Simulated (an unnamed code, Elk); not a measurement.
Y: Fourier components of the all-electron density

```
Y
1.0
     3.65150    0.00000    0.00000
    -1.82575    3.16229    0.00000
     0.00000    0.00000    5.74740
Y
2
Cartesian
  0.0000 2.1082 1.4368
  1.8257 1.0541 4.3106
```

Atom numbers follow the list: Y1, Y2.

The cell is COD entry 1539818, as deposited and not checked against the literature; nothing was relaxed.

Level of theory: DFT, PBE, all-electron APW+lo, Dirac cores, scalar-relativistic bands (Elk 11.2.3 with local patches).

Sampling and basis: a Γ-centred 9×9×5 k mesh, Fermi–Dirac smearing of 0.0544 eV, R·Kmax = 8 on the mean sphere radius, lmax = 10, no spin polarisation; the unnamed code's LAPW agrees with Elk's plain run of this crystal in finding no gap (where the two part, Elk's levels and gaps are left out).

|F| is in electrons for the cell listed above (2 atoms), for atoms at rest (no thermal factor, no anomalous dispersion); h k l refer to that cell's reciprocal vectors, one member of each set of equal d and |F|.

```tsv
h k l	count	d (Å)	sin θ/λ (1/Å)	F modulus (e)
0 0 1	2	5.7474	0.087	0.00
0 1 0	6	3.1623	0.158	?
0 0 2	2	2.8737	0.174	?
1 0 1	12	2.7706	0.180	54.41
1 0 2	12	2.1267	0.235	29.18
0 0 3	2	1.9158	0.261	0.00
1 1 0	6	1.8257	0.274	55.15
1 -2 1	12	1.7401	0.287	0.00
0 1 3	12	1.6386	0.305	45.59
2 0 0	6	1.5811	0.316	25.93
1 -2 -2	12	1.5410	0.324	51.20
2 -2 1	12	1.5245	0.328	44.11
0 0 4	2	1.4369	0.348	49.54
2 -2 -2	12	1.3853	0.361	24.32
2 -1 3	12	1.3217	0.378	0.00
1 -1 4	12	1.3081	0.382	23.64
0 2 -3	12	1.2195	0.410	?
2 -3 0	12	1.1952	0.418	22.52
2 1 -1	24	1.1702	0.427	38.59
0 0 5	2	1.1495	0.435	0.00
```

(1) Fill in the row 0 1 0.

(2) Fill in the row 0 2 -3.

(3) Fill in the row 0 0 2.

(4) What is F(000)?

Answers

(1) |F| = 32.48 e.

(2) |F| = 39.44 e.

(3) |F| = 63.40 e.

(4) The number of electrons in the cell, 78.

Wall time of the runs with 2 atoms in the input: unnamed code, 19 s on one thread of Arm Neoverse V2. The unnamed code was a development build.
